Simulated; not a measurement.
Set up this calculation, as the native input.

```yaml
Task: relaxation of cell and atoms
Functional: PBEsol
Potentials_or_basis: built-in PAW
Cutoff: "420 eV (not typed: the program's choice for these potentials)"
k_mesh: 7 × 7 × 7
Occupations: fermi-dirac, width 0.05 eV
Spin: no spin polarisation
```

The system is CuF2.

```
Cu F
1.0
     3.74701    0.00000    0.00000
     0.00000    3.74701    0.00000
     0.00000    0.00000    3.60731
Cu F
1 2
Direct
  0.00000 0.00000 0.00000
  0.00000 0.50000 0.00000
  0.50000 0.00000 0.00000
```

The cell comes from a database or a generator and needn't be the stable form of this composition.

The input as run:

input.yaml

```yaml
crystal:
  lattice:
    - [3.747011, 0.0, 0.0]
    - [0.0, 3.747011, 0.0]
    - [0.0, 0.0, 3.607305]
  atoms:
    - { symbol: Cu, position: [0.0, 0.0, 0.0] }
    - { symbol: F, position: [0.0, 0.5, 0.0] }
    - { symbol: F, position: [0.5, 0.0, 0.0] }
hamiltonian:
  xc: pbesol
  pseudopotentials: { kind: paw }
kpoints:
  mp_grid: { grid: [7, 7, 7] }
scf:
  occupations: { method: fermi_dirac, width: 0.05 }
output:
  forces: true
  stress: true
  eigenvalues: true
  write_density: true
  write_potential: true
  elf: true
  volumetric_format: npy
relax:
  f_tol: 0.01
  max_steps: 40
  cell: { stress_tol: 0.05 }
```

Potentials or basis: built-in PAW.

Run with:

```bash
$ dft run input.yaml --threads 2 --pin off --max-ram 5632MiB --backend cpu --events-out ev --progress --plain --runs-dir out
```

Results of the run:

- Relaxed volume: 16.01 Å³/atom
- Relaxed cell: a = 3.693 Å, b = 3.693 Å, c = 3.522 Å, α = 90.00°, β = 90.00°, γ = 90.00°
- Space group after relaxing (to 0.05 Å): P4/mmm (No. 123)
- Energy gained by relaxing: 7.3 meV/atom
- Ionic steps: 20
- Pressure after relaxing: 0.0 GPa
- Band gap on the k mesh: none (metal or under the smearing width)

Caveat: the plane-wave basis is chosen anew once the cell has moved, so the energies of steps on either side of that aren't comparable; the pressure holds a Pulay correction of +0.6 GPa for the finite cutoff; an odd number of electrons without spin polarisation forces a metal; a magnetic or distorted state may lie lower; the run has no spin polarisation; semilocal functionals often make such compounds metallic where correlation or magnetic order opens a gap, which also shifts bond lengths; the PAW data sets come from PBE, with cores solved anew for the run's functional, which leaves a small shift of forces and pressure.

Wall time 52 s on 2 threads of Intel(R) Xeon(R) Processor @ 2.50GHz (Skylake/Cascade Lake), with other jobs on the host, peak memory 0.38 GiB.
